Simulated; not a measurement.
Runs of the program on LaBi. The structure is cubic, space group Fm-3m (No. 225). The conventional cell has a = 6.565 Å, b = 6.565 Å, c = 6.565 Å, α = 90.00°, β = 90.00°, γ = 90.00°. Bi (site symmetry m-3m) is surrounded by 6 La at 3.28 Å. La (site symmetry m-3m) is surrounded by 6 Bi at 3.28 Å.

```tsv
task	level	cell	cutoff (eV)	smearing	gap on the mesh (eV)	pressure (GPa)	relaxed volume (Å³/atom)
relaxation of cell and atoms	RPBE+D4	relaxed	-	fermi-dirac 0.05 eV	-	0.0	(a)
single point	PBE	as given	164	gaussian 0.022 eV	none	2.3	-
relaxation of cell and atoms	revPBE+D4	relaxed	-	fermi-dirac 0.05 eV	-	0.0	35.97
single point	PBE	as given	164	gaussian 0.017 eV	none	2.3	-
single point	PBE	as given	164	gaussian 0.011 eV	none	2.3	-
single point	PBE	as given	164	gaussian 0.05 eV	none	2.3	-
single point	PBE	as given	164	gaussian 0.023 eV	none	2.3	-
relaxation of cell and atoms	PBEsol+D4	relaxed	-	fermi-dirac 0.05 eV	-	0.0	34.61
```

Alike in all rows: potentials or basis all-electron LAPW, scalar-relativistic; no spin polarisation; k mesh 7 × 7 × 7; basis error allowed 0.001 eV/atom.

Estimate the missing entries.

(a) 35.84.

Caveats: spin-orbit coupling is left out, which moves the levels of the heavy elements.

A k mesh can miss the band edges, and the runs leave out spin-orbit coupling on Bi, La.

A gap of «none» marks a metal or a gap under the smearing width.

Wall time of the runs with 2 atoms in the input: PBE single point (5 runs), 3.1 to 4.9 s each; RPBE+D4 cell relaxation, 9.4 s; revPBE+D4 cell relaxation, 9.6 s; PBEsol+D4 cell relaxation, 9.6 s. They ran on 2 threads of Arm Neoverse V1 or Arm Neoverse V2. The times give a sense of scale, and aren't a controlled comparison. The hosts were shared, and the program was a development build.
